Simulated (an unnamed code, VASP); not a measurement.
**KTaO3: VASP beside the unnamed code**

Wanted: the spread between two codes on one cell, functional and k mesh. Of the first pair: The cell is a member of a volume series, scaled by 0.985 from a relaxed one, so a pressure remains. Valence electrons are named where the data sets of a main pair hold unlike numbers.

Method: plane waves, with VASP 6.6.1 beside it; LDA, r2SCAN and r2SCAN with rVV10, in the unnamed code.

## 1. The structure

It takes space group Pm-3m (No. 221, cubic). The conventional cell has a = 3.940 Å, b = 3.940 Å, c = 3.940 Å, α = 90.00°, β = 90.00°, γ = 90.00°. Nearest to Ta lie 6 O at 1.97 Å. Nearest to K lie 12 O at 2.79 Å. Nearest to O lie 2 Ta at 1.97 Å and 4 K at 2.79 Å. Farther neighbours and most contacts between anions are not listed.

## 2. The unnamed code: single point, LDA, volume scaled by 0.985

The unnamed code runs on its default PAW (the set named soft_2) files.

With cell and atoms fixed, the geometry can't cause a difference; cores, projectors, grids and the points listed under the comparison can.

input.yaml

```yaml
crystal:
  lattice:
    - [3.94018337, 0.0, 0.0]
    - [0.0, 3.94018337, 0.0]
    - [0.0, 0.0, 3.94018337]
  atoms:
    - { symbol: Ta, position: [0.0, 0.0, 0.0] }
    - { symbol: K, position: [0.5, 0.5, 0.5] }
    - { symbol: O, position: [0.0, 0.0, 0.5] }
    - { symbol: O, position: [0.0, 0.5, 0.0] }
    - { symbol: O, position: [0.5, 0.0, 0.0] }
hamiltonian:
  xc: lda
  pseudopotentials: { kind: paw }
kpoints:
  mp_grid: { grid: [6, 6, 6] }
scf:
  occupations: { method: gaussian, width: 0.03 }
  n_extra_bands: 5
output:
  forces: true
  stress: true
  eigenvalues: true
  write_density: true
  write_potential: true
  elf: true
  volumetric_format: npy
```

Launch:

```
$ dft run input.yaml --threads 2 --pin off --max-ram 4608MiB --backend cpu --events-out ev --progress --plain --runs-dir out
```

Numbers of over 12 decimals in the logs are rounded to 6 here.

The program printed:

```text
scf.n_extra_bands = 5 over 20 filled bands (N_el = 40.0): the run solves 25 bands
Engine: dft, aarch64-unknown-linux-gnu
Pseudopotentials: kind: paw
Pseudopotential: Ta, paw, valence charge 13, recommended cutoff 420 eV (normal), Ta.paw
Pseudopotential: K, paw, valence charge 9, recommended cutoff 420 eV (normal), K.paw
Pseudopotential: O, paw, valence charge 6, recommended cutoff 420 eV (normal), O.paw
Functional definition: SPW92
  exchange = slater_x
  correlation = pw_c
Crystal: 5 atoms, lattice volume = 61.172 Å³
Basis set: ecut = 420 eV, 1213 PW (Γ)
Bands: 25, of which v1, the nominal top of the filled ones, is band 20 counted from 1 (19 counted from 0)
Symmetry: 48 space group operations
Space group: Pm-3m (ITA 221), of the structure as read, at distance tolerance 3.9e-5 Å
k-points: 20 of 216
Non-local potential: Ta, projectors of the file, l = 0: 3, l = 1: 2, l = 2: 2, l = 3: 1
Non-local potential: K, projectors of the file, l = 0: 3, l = 1: 2, l = 2: 2
Non-local potential: O, projectors of the file, l = 0: 2, l = 1: 2, l = 2: 1
PAW form: soft (Blöchl's): semilocal exchange-correlation on the pseudo side does not see the compensation charge
PAW frozen core: Ta, regenerated for the run's functional, and the local potential with it (the file was generated under x = pbe(κ = 0.804, μ = 0.219515), c = pbe(β = 0.066725))
PAW frozen core: K, regenerated for the run's functional, and the local potential with it (the file was generated under x = pbe(κ = 0.804, μ = 0.219515), c = pbe(β = 0.066725))
PAW frozen core: O, regenerated for the run's functional, and the local potential with it (the file was generated under x = pbe(κ = 0.804, μ = 0.219515), c = pbe(β = 0.066725))
PAW one-centre angular grid: Ta, 590 points (default); XC on 64 Gauss nodes
PAW one-centre angular grid: K, 110 points (default); XC on 64 Gauss nodes
PAW one-centre angular grid: O, 110 points (default); XC on 64 Gauss nodes
Initial density: superposition of atomic densities (neutral atoms: chi_scale 0, normalization atom), corrected by the library's trained network
Initial wavefunctions: pseudopotential atomic-orbital guess
Functional: x = slater, c = lda
SCF iter   1: F=—  HF=-12851.073281 eV  |F-HF|=—  |Δ(HF+E_count)|=         —  Δρ=1.98e-2  dr2=2.22e-1  ethr=1.77e-3  ⟨swp⟩=6.4  Hψ=2485  notcnv=0
preconditioner: auto → Resta (q_TF=auto, 2.542 Å⁻¹)  ε∞=4.9  [insulator: Δε(μ)=1.818 eV  Ē_g=13.214 eV  σ=0.030 eV  W_gap=1.00  n_scr=18 (ndim 8)  ℏωp=26.0 eV  f_vac=0.011  D(μ)=0.00/eV (n_scr^D=0)  ε∞_Penn≈4.9]
SCF iter   2: F=—  HF=-12851.023787 eV  |F-HF|=—  |Δ(HF+E_count)|=   4.95e-2  Δρ=6.49e-3  dr2=1.24e-2  ethr=5.56e-4  ⟨swp⟩=2.1  Hψ=933  notcnv=0  defer=20
SCF iter   3: F=—  HF=-12851.020543 eV  |F-HF|=—  |Δ(HF+E_count)|=   3.24e-3  Δρ=2.55e-3  dr2=2.12e-3  ethr=3.09e-5  ⟨swp⟩=2.0  Hψ=842  notcnv=0  defer=20
SCF iter   4: F=—  HF=-12851.019954 eV  |F-HF|=—  |Δ(HF+E_count)|=   5.88e-4  Δρ=3.49e-4  dr2=5.26e-5  ethr=5.31e-6  ⟨swp⟩=2.0  Hψ=540  notcnv=0  defer=20
SCF iter   5: F=—  HF=-12851.019958 eV  |F-HF|=—  |Δ(HF+E_count)|=   4.05e-6  Δρ=5.16e-5  dr2=1.78e-6  ethr=1.32e-7  ⟨swp⟩=2.4  Hψ=743  notcnv=0  defer=20
SCF iter   6: F=—  HF=-12851.019959 eV  |F-HF|=—  |Δ(HF+E_count)|=   3.60e-7  Δρ=1.07e-5  dr2=1.11e-7  ethr=2.50e-10  ⟨swp⟩=13.2  Hψ=3721  notcnv=0
SCF iter   7: F=-12851.019959 eV  HF=-12851.019959 eV  |F-HF|=3.44e-10  |Δ(HF+E_count)|=   2.53e-9  Δρ=2.38e-6  dr2=2.92e-9  ethr=2.50e-10  ⟨swp⟩=7.6  Hψ=2776  notcnv=0
SCF 1 converged in 7 iterations: F = -12851.019959 eV  dr2 = 2.92e-9
  greatest PAW one-centre occupation: 1.000 electrons in one spin orbital (limit 2), on the Ta atom at site 0 (counted from 0), in its partial waves of l = 0
SCF converged after 7 iterations
Free energy (F): -12851.019959 eV
Harris-Foulkes:  -12851.019959 eV  (|F-HF|=3.44e-10)
Internal energy: -12851.019959 eV  (E = F + TS)
E sigma→0 (E₀):  -12851.019959 eV
Fermi energy:    9.980041 eV
--- Per-component energies (eV) ---
  E_band       = -243.485337
  E_kinetic    = 1145.104516
  E_local      = -2183.136557  (includes V_loc(G=0)·N_el)
  E_nonlocal   = 185.528695
  E_hartree    = 758.993711
  E_xc         = -568.602077
  E_vxc        = -648.955926  (∫ρ·V_xc dr)
  E_paw        = -9333.931900  (= ΣΔE_a)
  E_vpaw       = -260.021405  (= ΣTr[D̂ρ^β])
  E_aug_tail   = 0.007403  (compensation charges beyond the density's cutoff)
  E_ewald      = -2855.790917
  E_core_change = 0.807167  (= ΣΔE_core)
  E_smearing   = -0.000000  (= −TS)
  E_closure    = 0.000000  (closes the sum)
  Σ components = -12851.019959   (vs F -12851.019959, Δ=0.00e0)
--- Forces (eV/Å), atoms counted from 1 ---
  atom   1  Ta     0.00000000     0.00000000     0.00000000
  atom   2  K      0.00000000    -0.00000000    -0.00000000
  atom   3  O      0.00000000     0.00000000     0.00000000
  atom   4  O      0.00000000     0.00000000    -0.00000000
  atom   5  O     -0.00000000    -0.00000000    -0.00000000
  max |Σ_I F_I| component: 4.81e-29 eV/Å
--- Stress (GPa, compression-positive) ---
        1.993213       0.000000       0.000000
       -0.000000       1.993213       0.000000
        0.000000       0.000000       1.993213
  P = ⅓ Tr σ = 1.9932 GPa (19.932 kbar)
--- Band table (eV; the first three rows and the last of 20) ---
  k-point 0: bands = [... 16 lower, 7.7818, 8.3143, 8.3143, 8.3143, 11.0533, 11.0533, 11.0533, 15.5762, ... 1 higher]
  k-point 1: bands = [... 16 lower, 7.5835, 7.6423, 8.1941, 8.1941, 11.0972, 11.9091, 11.9091, 16.0565, ... 1 higher]
  k-point 2: bands = [... 16 lower, 6.8873, 7.3830, 8.1042, 8.1042, 11.1882, 13.3793, 13.3793, 16.1893, ... 1 higher]
  k-point 19: bands = [... 16 lower, 4.8643, 8.9068, 8.9068, 8.9068, 15.6696, 15.6696, 15.6696, 17.7473, ... 1 higher]
```

Wall time 1.4 s (2 threads of Arm Neoverse V2, shared host); peak memory 0.33 GiB; 2.6 s of CPU time.

Reading the cycles: dr2 is the Hartree energy of the density residual (eV), the measure of convergence; HF is the Harris–Foulkes estimate of the energy, which meets the free energy F at convergence.

The run ends at a pressure of 1.99 GPa.

## 3. VASP: single point, LDA, volume scaled by 0.985

The same cell, functional (in two slightly different forms), mesh and smearing now go to VASP, with its own data sets.

Lines of VASP's logs that name or quote its potential files are left out.

The input asks for a relaxation, which ended at its first step since no free force or stress exceeded the threshold; so it serves as a single point.

INCAR

```
SYSTEM = KTaO3
PREC = Accurate
ENCUT = 520
EDIFF = 1E-06
NELM = 100
ISMEAR = 0
SIGMA = 0.03
LREAL = .FALSE.
ALGO = Normal
GGA = CA
NBANDS = 25
LORBIT = 11
LWAVE = .FALSE.
LCHARG = .FALSE.
KPAR = 4
IBRION = 2
NSW = 30
ISIF = 4
EDIFFG = -0.01
```

POSCAR

```
KTaO3
1.0
    3.9401833728      0.0000000000      0.0000000000
    0.0000000000      3.9401833728      0.0000000000
    0.0000000000      0.0000000000      3.9401833728
Ta K O
1 1 3
Direct
    0.0000000000      0.0000000000      0.0000000000
    0.5000000000      0.5000000000      0.5000000000
    0.0000000000      0.0000000000      0.5000000000
    0.0000000000      0.5000000000      0.0000000000
    0.5000000000      0.0000000000      0.0000000000
```

KPOINTS

```
Automatic mesh
0
Gamma
6 6 6
0 0 0
```

The projector-augmented-wave data sets are Ta_pv, K_sv and O (LDA family, release 64).

Launch:

```
$ mpirun -np 4 vasp_std
```

The program printed:

```text
[banner, memory and clock lines left out]
running    4 mpi-ranks, on    1 nodes
 distrk:  each k-point on    1 cores,    4 groups
 distr:  one band on    1 cores,    1 groups

 POSCAR found type information on POSCAR TaK O
 POSCAR found :  3 types and       5 ions
 LDA part: xc-table for (Slater(with rela. corr.)+CA(PZ))
 , standard interpolation
 POSCAR, INCAR and KPOINTS ok, starting setup
 FFT: planning ... GRIDC
 FFT: planning ... GRID_SOFT
 FFT: planning ... GRID
 WAVECAR not read
 entering main loop
       N       E                     dE             d eps       ncg     rms          rms(c)
DAV:   1     0.333395580193E+03    0.33340E+03   -0.20877E+04  1000   0.153E+03
DAV:   2    -0.331560777470E+02   -0.36655E+03   -0.35646E+03  1158   0.443E+02
DAV:   3    -0.525696242007E+02   -0.19414E+02   -0.19337E+02  1444   0.984E+01
DAV:   4    -0.532477926395E+02   -0.67817E+00   -0.67736E+00  1639   0.124E+01
DAV:   5    -0.532519340558E+02   -0.41414E-02   -0.41408E-02  1365   0.891E-01    0.364E+01
DAV:   6    -0.453553381711E+02    0.78966E+01   -0.37931E+01  1252   0.427E+01    0.147E+01
DAV:   7    -0.451440301037E+02    0.21131E+00   -0.21540E+00  1304   0.947E+00    0.960E+00
DAV:   8    -0.450565762357E+02    0.87454E-01   -0.33508E-01  1328   0.482E+00    0.174E+00
DAV:   9    -0.450479840273E+02    0.85922E-02   -0.27583E-02  1266   0.124E+00    0.228E-01
DAV:  10    -0.450470268756E+02    0.95715E-03   -0.79387E-03  1406   0.626E-01    0.102E-01
DAV:  11    -0.450469687648E+02    0.58111E-04   -0.65279E-04  1362   0.185E-01    0.324E-02
DAV:  12    -0.450469708550E+02   -0.20903E-05   -0.32590E-05  1525   0.392E-02    0.779E-03
DAV:  13    -0.450469702886E+02    0.56649E-06   -0.27631E-06  1123   0.115E-02
   1 F= -.45046970E+02 E0= -.45046970E+02  d E =-.450470E+02
 curvature:   0.00 expect dE= 0.000E+00 dE for cont linesearch  0.000E+00
 trial: gam= 0.00000 g(F)=  0.000E+00 g(S)=  0.290E-32 ort = 0.000E+00 (trialstep = 0.100E+01)
 search vector abs. value=  0.100E-09
 reached required accuracy - stopping structural energy minimisation
```

Parts of OUTCAR (step 3):

```text
ion  position               nearest neighbor table
   1  0.000  0.000  0.000-   3 1.97   4 1.97   5 1.97   3 1.97   4 1.97   5 1.97   2 3.41   2 3.41
                             2 3.41   2 3.41   2 3.41   2 3.41   2 3.41   2 3.41
   2  0.500  0.500  0.500-   3 2.79   4 2.79   5 2.79   4 2.79   5 2.79   3 2.79   5 2.79   5 2.79
                             3 2.79   4 2.79   4 2.79   3 2.79   1 3.41   1 3.41   1 3.41   1 3.41
   3  0.000  0.000  0.500-   1 1.97   1 1.97   2 2.79   2 2.79   2 2.79   2 2.79
   4  0.000  0.500  0.000-   1 1.97   1 1.97   2 2.79   2 2.79   2 2.79   2 2.79
   5  0.500  0.000  0.000-   1 1.97   1 1.97   2 2.79   2 2.79   2 2.79   2 2.79

  LATTYP: Found a simple cubic cell.
 ALAT       =     3.9401833728

 Subroutine GETGRP returns: Found 48 space group operations
 (whereof 48 operations were pure point group operations)

The static configuration has the point symmetry O_h .

 Found     20 irreducible k-points:

   k-points           NKPTS =     20   k-points in BZ     NKDIM =     20   number of bands    NBANDS=     25

   dimension x,y,z NGX =    30 NGY =   30 NGZ =   30
   dimension x,y,z NGXF=    60 NGYF=   60 NGZF=   60

   ENCUT  =  520.0 eV  38.22 Ry    6.18 a.u.   7.33  7.33  7.33*2*pi/ulx,y,z

   NELECT =      38.0000    total number of electrons

 k-points in reciprocal lattice and weights: Automatic mesh
   0.00000000  0.00000000  0.00000000       0.005
   0.16666667  0.00000000  0.00000000       0.028
   0.33333333  0.00000000  0.00000000       0.028
   0.50000000  0.00000000  0.00000000       0.014
   0.16666667  0.16666667  0.00000000       0.056
   0.33333333  0.16666667  0.00000000       0.111
   0.50000000  0.16666667  0.00000000       0.056
   0.33333333  0.33333333  0.00000000       0.056
   0.50000000  0.33333333  0.00000000       0.056
[...]
0.50000000  0.50000000  0.33333333       0.028
   0.50000000  0.50000000  0.50000000       0.005

 average (electrostatic) potential at core
       1 -40.7806       2 -31.8891       3 -72.7561       4 -72.7561       5 -72.7561

 E-fermi :   1.9530

 k-point     1 :       0.0000    0.0000    0.0000
  band No.  band energies     occupation
    ...
     15       0.6451      2.00000
     16       0.6451      2.00000
     17       1.1778      2.00000
     18       1.1778      2.00000
     19       1.1778      2.00000
     20       3.8740      0.00000
     21       3.8740      0.00000
     22       3.8740      0.00000
     23       8.4515      0.00000
     24       8.9730      0.00000
    ...

 k-point     2 :       0.1667    0.0000    0.0000
  band No.  band energies     occupation
    ...
     15       0.2230      2.00000
     16       0.4425      2.00000
     17       0.5045      2.00000
     18       1.0567      2.00000
     19       1.0567      2.00000
     20       3.9180      0.00000
     21       4.7386      0.00000
     22       4.7386      0.00000
     23       8.9294      0.00000
     24       8.9917      0.00000
    ...

 k-point     3 :       0.3333    0.0000    0.0000
  band No.  band energies     occupation
    ...
     15      -0.3784      2.00000
     16      -0.2540      2.00000
     17       0.2433      2.00000
     18       0.9681      2.00000
     19       0.9681      2.00000
     20       4.0094      0.00000
     21       6.2177      0.00000
     22       6.2177      0.00000
     23       9.0112      0.00000
     24       9.9232      0.00000
    ...

  Total        1.2982786      1.2982786      1.2982786     -0.0000000      0.0000000     -0.0000000
  in kB       34.0039341     34.0039341     34.0039341     -0.0000000      0.0000000     -0.0000000
  external PRESSURE =      34.0039341 kB  Pullay stress =       0.0000000 kB

  energy-cutoff  :      520.00
  volume of cell :       61.17
      direct lattice vectors                 reciprocal lattice vectors
     3.940183373  0.000000000  0.000000000     0.253795295  0.000000000  0.000000000
     0.000000000  3.940183373  0.000000000     0.000000000  0.253795295  0.000000000
     0.000000000  0.000000000  3.940183373     0.000000000  0.000000000  0.253795295

 POSITION                                       TOTAL-FORCE (eV/Angst)
 -----------------------------------------------------------------------------------
      0.00000      0.00000      0.00000         0.000000      0.000000      0.000000
      1.97009      1.97009      1.97009         0.000000      0.000000      0.000000
      0.00000      0.00000      1.97009         0.000000      0.000000      0.000000
      0.00000      1.97009      0.00000         0.000000      0.000000      0.000000
      1.97009      0.00000      0.00000         0.000000      0.000000      0.000000
 -----------------------------------------------------------------------------------
    total drift:                                0.000000     -0.000000      0.000000

  FREE ENERGIE OF THE ION-ELECTRON SYSTEM (eV)
  ---------------------------------------------------
  free  energy   TOTEN  =       -45.0469702886 eV

  energy  without entropy=      -45.0469702886  energy(sigma->0) =      -45.04697029

 reached required accuracy - stopping structural energy minimisation

 total charge
# of ion       s       p       d       tot
------------------------------------------
    1        0.363   6.391   2.142   8.896
    2        1.961   5.586   0.055   7.602
    3        1.554   3.518   0.000   5.072
    4        1.554   3.518   0.000   5.072
    5        1.554   3.518   0.000   5.072
--------------------------------------------------
tot          6.985  22.532   2.197  31.715

[... 3 further parts left out ...]
```

CONTCAR:

```
KTaO3
   1.00000000000000
     3.9401833728000000    0.0000000000000000    0.0000000000000000
     0.0000000000000000    3.9401833728000000    0.0000000000000000
     0.0000000000000000    0.0000000000000000    3.9401833728000000
  Ta              K               O
     1     1     3
Direct
     0.0000000000000000    0.0000000000000000    0.0000000000000000
     0.5000000000000000    0.5000000000000000    0.5000000000000000
     0.0000000000000000    0.0000000000000000    0.5000000000000000
     0.0000000000000000    0.5000000000000000    0.0000000000000000
     0.5000000000000000    0.0000000000000000    0.0000000000000000
```

The gap is read on the k-mesh alone, so it is an upper bound where the band edges lie off the mesh. The run keeps the 48 symmetry operations of its start, so it cannot find a distortion of lower symmetry.

## 4. Side by side

Known differences besides the potentials themselves: the two LDA forms differ slightly; the data sets hold 40 valence electrons in the unnamed code (on its default PAW (the set named soft_2) files) and 38 in VASP; the cutoff is 420 eV in the unnamed code and 520 eV in VASP; VASP's log shows a relativistic correction to its local exchange, the unnamed code's none. Total energies have different zeros and are not compared.

Both answers:

| quantity | unnamed code | VASP | difference |
| --- | --- | --- | --- |
| pressure (GPa) | 1.99 | 3.40 | -1.41 |
| pressure without the unnamed code's Pulay correction (GPa) | 1.21 | 3.40 | -2.19 |
| gap on the k mesh (eV) | 2.147 | 2.091 | +0.055 |

A gap on the mesh is an upper bound, since the band edges may lie between its points; neither run holds spin-orbit coupling, which can move the band edges of a compound of Ta. The unnamed code's pressure holds a Pulay correction of 0.78 GPa; VASP's holds none.

## 5. What the set-up changes

Further runs change the set-up of one program: the unnamed code's method, potentials or start, or VASP's data sets, cutoff or form of LDA. The table gives the unnamed code less VASP for each quantity, since a change that brings one quantity closer may part another.

| run | pressure (GPa) | gap on the k mesh (eV) | pressure without the unnamed code's Pulay correction (GPa) |
| --- | --- | --- | --- |
| as above | -1.4 | 0.055 | -2.2 |
| cores kept as stored | -1.5 | 0.055 | -2.2 |
| unnamed code's larger PAW set (cutoff 900 eV) | -1.3 | 0.059 | -1.4 |
| norm-conserving potentials (cutoff 1143 eV) | -3.6 | 0.072 |  |

Wall times of the further runs, in the table's order: the unnamed code 0.95 s, the unnamed code 4.1 s and the unnamed code 4.5 s, on 2 threads of Arm Neoverse V2, shared host.

## 6. The unnamed code: single point, r2SCAN, volume scaled by 0.985

With cell and atoms fixed, the geometry can't cause a difference; cores, projectors, grids and the points listed under the comparison can. The cell compared in this pair holds 62.86 Å³, against 61.17 Å³ for the pair before.

The cell is a member of a volume series, scaled by 0.985 from a relaxed one, so a pressure remains.

Changes to input.yaml since step 2:

```diff
@@ -2,5 +2,5 @@
   lattice:
-    - [3.94018337, 0.0, 0.0]
-    - [0.0, 3.94018337, 0.0]
-    - [0.0, 0.0, 3.94018337]
+    - [3.9760223, 0.0, 0.0]
+    - [0.0, 3.9760223, 0.0]
+    - [0.0, 0.0, 3.9760223]
   atoms:
@@ -12,3 +12,3 @@
 hamiltonian:
-  xc: lda
+  xc: r2scan
   pseudopotentials: { kind: paw }
```

Launch:

```
$ dft run input.yaml --threads 2 --pin off --max-ram 4608MiB --backend cpu --events-out ev --progress --plain --runs-dir out
```

The program printed:

```text
[...]
Crystal: 5 atoms, lattice volume = 62.856 Å³
Basis set: ecut = 500 eV, 1575 PW (Γ), exchange–correlation on 120×120×120 points (64 copies of the dense FFT grid, shifted against one another)
Bands: 25, of which v1, the nominal top of the filled ones, is band 20 counted from 1 (19 counted from 0)
Symmetry: 48 space group operations
[...]
k-points: 20 of 216
[...]
k-point 0: bands = [... 16 lower, 7.4261, 7.8922, 7.8922, 7.8922, 11.1797, 11.1797, 11.1797, 15.8152, ... 1 higher]
  k-point 1: bands = [... 16 lower, 7.2147, 7.3048, 7.7773, 7.7773, 11.2175, 11.9613, 11.9613, 15.8255, ... 1 higher]
  k-point 2: bands = [... 16 lower, 6.5770, 7.0770, 7.6884, 7.6884, 11.2957, 13.3491, 13.3491, 15.8412, ... 1 higher]
  k-point 19: bands = [... 16 lower, 4.5617, 8.5266, 8.5266, 8.5266, 15.5495, 15.5495, 15.5495, 18.2249, ... 1 higher]
[key lines of the parts left out:]
SCF converged after 7 iterations
Free energy (F): -13199.381160 eV
Fermi energy:    9.853149 eV
P = ⅓ Tr σ = 2.2822 GPa (22.822 kbar)
```

It took 2.8 s on 2 threads; peak memory 0.46 GiB.

The run ends at a pressure of 2.28 GPa.

(Continued in part 2 of 2.)

[Lines on the potential files, build, host, timing and source positions are cut from VASP's logs without a mark.]

[Logs are printed without paths, hosts, clocks, repeated set-up lines and the standing remarks that a program may print on its own settings, such as how far it seeks lower states.]

[Hosts, paths, dates, database ids (printed as entryN), source tags and the programs' standing remarks are cut or masked in the printed files.]

[VASP runs that did not converge can be left out without a line of their own.]
